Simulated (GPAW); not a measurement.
Wanted: an ASE script for a GPAW 26.7.0 run.

* Task: G0W0 quasiparticle levels
* Functional: PBE
* Potentials or basis: GPAW PAW data sets (gpaw-data 1.2.1)
* Cutoff: 450 eV
* Basis: pw
* k mesh: 4 × 4 × 3
* Occupations: fermi-dirac, width 0.001 eV
* Spin: no spin polarisation
* Hubbard terms: Hf d U = 4 eV
* Response ecut: 150 eV
* Frequency: ppa
* Extrapolate: yes
* Vertex: none
* Qp bands: 3
* Integrate gamma: WS
* All k: no
* Domega0: 0.15 eV
* Maxiter: 150
* Response bands: 289

The structure of HfS2 lies in POSCAR:

```
HfS2
1.0
    3.6396641800      0.0000000000      0.0000000000
   -1.8198320900      3.1520416411      0.0000000000
    0.0000000000      0.0000000000      6.0555624700
Hf S
1 2
Direct
    0.0000000000      0.0000000000      0.0000000000
    0.3333333333      0.6666666667      0.2360479500
    0.6666666667      0.3333333333      0.7639520500
```

The cell is a database's computed one.

The input as run:

run.py

```python
import json
import numpy as np
from ase.dft.bandgap import bandgap
from ase.io import read, write
from gpaw import GPAW, PW
from gpaw.response.g0w0 import G0W0

atoms = read('POSCAR')

calc = GPAW(mode=PW(450),
            xc='PBE',
            kpts={'size': (4, 4, 3), 'gamma': True},
            occupations={'name': 'fermi-dirac', 'width': 0.001},
            setups={'Hf': ':d,4.0'},
            nbands=24,
            convergence={'density': 1e-06},
            maxiter=150,
            txt='gpaw.txt')
atoms.calc = calc
energy = atoms.get_potential_energy()
calc.write('gs.gpw')
write('result.traj', atoms)
print(f'Energy: {energy:.6f} eV')
print('Fermi level:', round(calc.get_fermi_level(), 4), 'eV')
print(f'Gap: {bandgap(calc)[0]:.4f} eV, direct: {bandgap(calc, direct=True)[0]:.4f} eV')

calc.diagonalize_full_hamiltonian(nbands=293)
calc.write('full.gpw', mode='all')

ibz = calc.get_ibz_k_points()
gap, vbm, cbm = bandgap(calc, output=None)
gap, direct, _ = bandgap(calc, direct=True, output=None)
gamma = int(np.abs(ibz).sum(1).argmin())
kpts = sorted({gamma, vbm[1], cbm[1], direct[1]})
gw = G0W0(calc='full.gpw',
          filename='gw',
          ecut=150,
          ecut_extrapolation=True,
          relbands=(-3, 3),
          kpts=kpts,
          integrate_gamma='WS',
          ppa=True)
gw.calculate()
results = {mode: {key: np.asarray(r[key]).tolist() for key in ['f', 'eps', 'vxc', 'exx', 'sigma', 'Z', 'qp', 'sigma_eskn']}
           for mode, r in gw.all_results.items()}
json.dump({'kpts': ibz[kpts].tolist(), 'results': results}, open('gw.json', 'w'))
for mode, r in results.items():
    f, qp = np.array(r['f']), np.array(r['qp'])
    print(mode, 'quasiparticle energies (eV):')
    print(qp.round(3))
    print(mode, 'gap:', round(qp[f < 0.5].min() - qp[f > 0.5].max(), 4), 'eV')
```

Potentials or basis: GPAW PAW data sets (gpaw-data 1.2.1), pw.

The run is started by

```console
$ OMP_NUM_THREADS=1 python run.py
```

Results of the run:

```yaml
Band_gap_on_the_k_mesh_mean-field_level: 1.98 eV, indirect (least direct gap 2.80 eV)
Quasiparticle_gap: 2.55 eV
Least_direct_quasiparticle_gap: 3.39 eV
```

Caveat: the k mesh is coarse (spacing up to 0.50 Å⁻¹), so the values aren't converged; the quasiparticle gap is taken among the few k points that were corrected; the long-wavelength limit can be off by several per cent where d states take part; response on these states lacks terms of the Hamiltonian; spin-orbit coupling is left out, which moves the levels of the heavy elements; an odd mesh through Γ misses points on the zone boundary, where band edges often lie.

Wall time 24 min on 1 thread of Arm Neoverse V1 (shared host), peak memory 0.45 GiB.
